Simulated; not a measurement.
(101) slab cut from the bulk of TaAl3, 15 Å of vacuum:

```yaml
crystal:
  lattice:
    - [3.85917, 0.00000, 0.00000]
    - [-1.92959, 4.69711, 0.00000]
    - [0.00000, 0.00000, 24.67588]
  atoms:
    - { symbol: Al, position: [0.29219, 0.58438, 0.30394] }
    - { symbol: Ta, position: [0.58438, 0.16876, 0.33959] }
    - { symbol: Al, position: [0.87657, 0.75314, 0.37523] }
    - { symbol: Al, position: [0.16876, 0.33752, 0.41088] }
    - { symbol: Al, position: [0.46095, 0.92190, 0.44653] }
    - { symbol: Ta, position: [0.75314, 0.50628, 0.48218] }
    - { symbol: Al, position: [0.04533, 0.09066, 0.51782] }
    - { symbol: Al, position: [0.33752, 0.67504, 0.55347] }
    - { symbol: Al, position: [0.62971, 0.25942, 0.58912] }
    - { symbol: Ta, position: [0.92190, 0.84380, 0.62477] }
    - { symbol: Al, position: [0.21409, 0.42818, 0.66041] }
    - { symbol: Al, position: [0.50628, 0.01256, 0.69606] }
```

Method: DFT PBE, scalar-relativistic, plane waves, PAW. Cutoff 420 eV; k points 10×8×1 on the computed 12-atom cell (Γ-centred); Gaussian smearing, width 0.10 eV; no spin polarisation. A dipole correction removes the field between periodic images along c.

This base run converges in 9 iterations with a largest force of 0.489 eV/Å and a work function of 3.80 eV on the top face.

Settings are then changed, some of them on purpose to poor values; changes count from the base run, and γ keeps the base's bulk energy.

Problem. What happens with k mesh 15×12×1?

Solution. It converges in 8 iterations; ΔE at zero smearing (meV/atom) -0.2, Δγ (J/m²) -0.001, Δφ top (eV) 0.00, largest force (eV/Å) 0.490.

Problem. What happens with mixing β = 0.9?

Solution. It converges in 9 iterations; ΔE at zero smearing (meV/atom) 0.0, Δγ (J/m²) 0.000, Δφ top (eV) 0.00, largest force (eV/Å) 0.489.

Problem. What happens with field of -0.3 V/Å along c?

Solution. It converges in 16 iterations; ΔE at zero smearing (meV/atom) -2.9, largest force (eV/Å) 0.496.

Problem. What happens with isolated along c?

Solution. It converges in 10 iterations; ΔE at zero smearing (meV/atom) 0.0, Δγ (J/m²) 0.000, Δφ top (eV) 0.00, largest force (eV/Å) 0.489.

Settings at which electrons spill into the vacuum are left out.

Spin-orbit coupling is left out, which matters for the bands of heavy elements.

Wall-clock times: PBE cell relaxation (4 atoms), 29 s; PBE single point (5 runs, 12 atoms), 31 to 76 s each. They ran on 2 threads of Intel Xeon Platinum 8375C (Ice Lake). Launch command: `dft run input.yaml --threads 2 --pin off --max-ram 5632MiB --backend cpu --events-out ev --progress --plain --runs-dir out`. The times give a sense of scale, and aren't a controlled comparison. The hosts were shared, so the times are rough. The program was a development build.
